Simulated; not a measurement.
Crystal: ScF3.

```xyz
4
Lattice="4.0125 0.0000 0.0000 0.0000 4.0125 0.0000 0.0000 0.0000 4.0125" Properties=species:S:1:pos:R:3 pbc="T T T"
Sc    0.0000    0.0000    0.0000
F     0.0000    0.0000    2.0062
F     0.0000    2.0062    0.0000
F     2.0062    0.0000    0.0000
```

| Item | Value |
| --- | --- |
| Program | unnamed code |
| Task | relaxation of cell and atoms |
| Functional | revPBE |
| Dispersion | D4 |
| Potentials or basis | built-in PAW |
| Cutoff | 420 eV (not typed: the program's choice for these potentials) |
| k mesh | 7 × 7 × 7 |
| Occupations | fermi-dirac, width 0.05 eV |
| Spin | no spin polarisation |

At the start: volume 16.15 Å³/atom.

How do energy, volume and symmetry change on relaxing?

It ends after 6 steps and the volume is 16.78 Å³/atom (+3.9 %); space group Pm-3m (No. 221, to 0.05 Å).

Step by step:
| step | energy change (eV) | largest force (eV/Å) | volume (Å³) |
| --- | --- | --- | --- |
| 1 | 0.0000 | 0.0000 | 64.60 |
| 2 | -0.0188 | 0.0000 | 66.21 |
| 3 | -0.0192 | 0.0000 | 66.89 |
| 4 | -0.0280 | 0.0000 | 66.89 |
| 5 | -0.0276 | 0.0000 | 67.11 |
| 6 | -0.0281 | 0.0000 | 67.11 |

Final structure:
```xyz
4
Lattice="4.0637 0.0000 0.0000 0.0000 4.0637 0.0000 0.0000 0.0000 4.0637" Properties=species:S:1:pos:R:3 pbc="T T T"
Sc    0.0000    0.0000    0.0000
F     0.0000    0.0000    2.0319
F     0.0000    2.0319    0.0000
F     2.0319    0.0000    0.0000
```

Caveat: the plane-wave basis is chosen anew once the cell has moved, so the energies of steps on either side of that aren't comparable; the pressure holds a Pulay correction of +0.5 GPa for the finite cutoff; the PAW data sets come from PBE, with cores solved anew for the run's functional, which leaves a small shift of forces and pressure.

Timing: the revPBE+D4 cell relaxation behind this (4 atoms in its input) took 6.9 s (wall time) on 2 threads of Arm Neoverse V1, with a peak memory of 0.34 GiB. The command was `dft run input.yaml --threads 2 --pin off --max-ram 5120MiB --backend cpu --events-out ev --progress --plain --runs-dir out`. The host was shared, so the time is rough. The program was a development build.
